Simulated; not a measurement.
A 6-atom cell of BiOBr started from a crystallographic database, relaxed with r2SCAN+rVV10. The symmetry is P4/nmm (No. 129, tetragonal); a = 3.919 Å, c = 8.159 Å in the conventional setting, 20.89 Å³ an atom. Bi has 4 O at 2.32 Å and 4 Br at 3.18 Å; Br has 4 Bi at 3.18 Å; O has 4 Bi at 2.32 Å.

The axes x, y and z are those of this cell:
```
Bi Br O
1.0
     3.91937    0.00000    0.00000
     0.00000    3.91937    0.00000
     0.00000    0.00000    8.15854
Bi Br O
2 2 2
Direct
  0.00000 0.50000 0.15254
  0.50000 0.00000 0.84746
  0.00000 0.50000 0.65757
  0.50000 0.00000 0.34243
  0.00000 0.00000 0.00000
  0.50000 0.50000 0.00000
```

Unstrained: With PBE the valence top lies at k = (0, 0.401, -1/2) and the conduction bottom at Z, 2.167 eV higher; the smallest vertical gap, at Z, is 2.369 eV. With r2SCAN the valence top lies at k = (0, 0.401, -1/2) and the conduction bottom at Z, 2.551 eV higher; the smallest vertical gap, at Z, is 2.770 eV. The HSE06 gap is indirect, 3.043 eV (k = (0, 0.401, -1/2) to Z), below the direct gap of 3.296 eV at Z. Meshes: PBE 6×6×4, r2SCAN 6×6×4, HSE06 4×4×2. Strains are changes of length per length. After each strain the atoms were relaxed again with r2SCAN+rVV10 in this cell and within any symmetry left, so distortions that break it or need a larger cell weren't tested; points keep the names that they have in the unstrained zone. (Simulation; spin polarisation is off.)

Question: Estimate what isotropic +0.71 % on every length does to the gap.

Answer: PBE: the gap goes from 2.167 to 2.129 eV (-0.038 eV). r2SCAN: the gap goes from 2.551 to 2.511 eV (-0.040 eV). HSE06: the gap goes from 3.043 to 3.010 eV (-0.033 eV).

Question: Estimate what uniaxial +3.68 % along x, other directions held does to the gap.

Answer: PBE: the gap goes from 2.167 to 2.026 eV (-0.141 eV); the edges go from (0, 0.401, -1/2) → Z to (0.432, 0, -1/2) → Z. r2SCAN: the gap goes from 2.551 to 2.401 eV (-0.149 eV); the edges go from (0, 0.401, -1/2) → Z to (0.432, 0, -1/2) → Z. HSE06: the gap goes from 3.043 to 2.902 eV (-0.141 eV); the edges go from (0, 0.401, -1/2) → Z to (0.432, 0, -1/2) → Z.

Question: Apply uniaxial +5.0 % along y, other directions held. How far does the gap move, against the unstrained cell?

Answer: PBE: the gap goes from 2.167 to 1.981 eV (-0.186 eV); the edges go from (0, 0.401, -1/2) → Z to Γ–X (0.81) → Z. r2SCAN: the gap goes from 2.551 to 2.354 eV (-0.197 eV); the edges go from (0, 0.401, -1/2) → Z to Γ–X (0.81) → Z. HSE06: the gap goes from 3.043 to 2.855 eV (-0.188 eV); the edges go from (0, 0.401, -1/2) → Z to Γ–X (0.81) → Z.

Spin-orbit coupling is left out; in compounds of Pb, Bi, Tl or Hg it can lower a gap by up to about 1 eV, split its edges or invert the bands.

Where an edge lies off the special points, it is a point of the mesh or the k point where a search put PBE's edge or least direct gap, reused for the other functionals, whose own edges may lie a little apart.

Coordinates of k points refer to the reciprocal vectors of the primitive cell of the runs.

The meshes of the hybrids are coarse, so their gaps aren't converged to the digits shown.

Wall time of the runs with 6 atoms in the input: PBE single point (4 runs), 2.9 to 3.6 s each; r2SCAN single point (4 runs), 5.4 to 9 s each; HSE06 single point (4 runs), 42 to 53 s each. They ran on 4 threads of Arm Neoverse V2. Launch command: `dft run input.yaml --threads 4 --pin off --max-ram 4608MiB --backend cpu --events-out ev --progress --plain --runs-dir out`. Each time covers all that its run computed. The hosts were shared with other jobs. The program was a development build.
